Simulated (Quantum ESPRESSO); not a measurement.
Pd: band structure with BP86

The system is Pd.

```
Pd
1.0
     0.00000    1.94650    1.94650
     1.94650    0.00000    1.94650
     1.94650    1.94650    0.00000
Pd
1
Direct
  0.00000 0.00000 0.00000
```

| Quantity | Value |
| --- | --- |
| Program | Quantum ESPRESSO 7.5 |
| Task | band structure |
| Functional | BP86 |
| Potentials or basis | PseudoDojo 0.4.1 SR PBE standard |
| Cutoff | 1116 eV |
| Density cutoff | 4463 eV |
| k mesh | 12 × 12 × 12 |
| Occupations | fermi-dirac, width 0.05 eV |
| Spin | no spin polarisation |
| Mixing beta | 0.5 |
| Most SCF iterations | 120 |
| SCF threshold | 2e-10 Ry |

| Quantity | Value |
| --- | --- |
| Band gap on the k mesh | none (metal or under the smearing width) |

Levels at the corners of the path, in eV from the Fermi level:
| point | band 5 | band 6 | band 7 | band 8 | band 9 | band 10 | band 11 | band 12 | band 13 | band 14 |
| --- | --- | --- | --- | --- | --- | --- | --- | --- | --- | --- |
| Γ | -7.09 | -2.83 | -2.83 | -2.83 | -1.22 | -1.22 | 17.56 | 22.23 | 22.23 | 22.23 |
| X | -5.36 | -5.09 | -0.04 | 0.31 | 0.31 | 3.42 | 10.79 | 13.31 | 13.31 | 21.70 |
| W | -4.29 | -3.36 | -3.36 | -1.31 | 0.31 | 8.98 | 8.98 | 10.40 | 11.74 | 25.97 |
| K | -4.71 | -4.12 | -1.95 | -0.94 | -0.15 | 7.18 | 8.15 | 10.89 | 16.00 | 20.57 |
| Γ | -7.09 | -2.83 | -2.83 | -2.83 | -1.22 | -1.22 | 17.56 | 22.23 | 22.23 | 22.23 |
| L | -5.28 | -2.88 | -2.88 | -0.01 | -0.01 | 1.11 | 7.32 | 16.90 | 21.25 | 21.25 |
| U | -4.71 | -4.12 | -1.95 | -0.94 | -0.15 | 7.18 | 8.15 | 10.89 | 16.00 | 20.57 |
| W | -4.29 | -3.36 | -3.36 | -1.31 | 0.31 | 8.98 | 8.98 | 10.40 | 11.74 | 25.97 |
| L | -5.28 | -2.88 | -2.88 | -0.01 | -0.01 | 1.11 | 7.32 | 16.90 | 21.25 | 21.25 |
| K | -4.71 | -4.12 | -1.95 | -0.94 | -0.15 | 7.18 | 8.15 | 10.89 | 16.00 | 20.57 |
| U | -4.71 | -4.12 | -1.95 | -0.94 | -0.15 | 7.18 | 8.15 | 10.89 | 16.00 | 20.57 |
| X | -5.36 | -5.09 | -0.04 | 0.31 | 0.31 | 3.42 | 10.79 | 13.31 | 13.31 | 21.70 |

Wall time 17 s on 1 thread of AMD EPYC 7B13 (Zen 3), with other jobs on the host, peak memory 0.09 GiB.
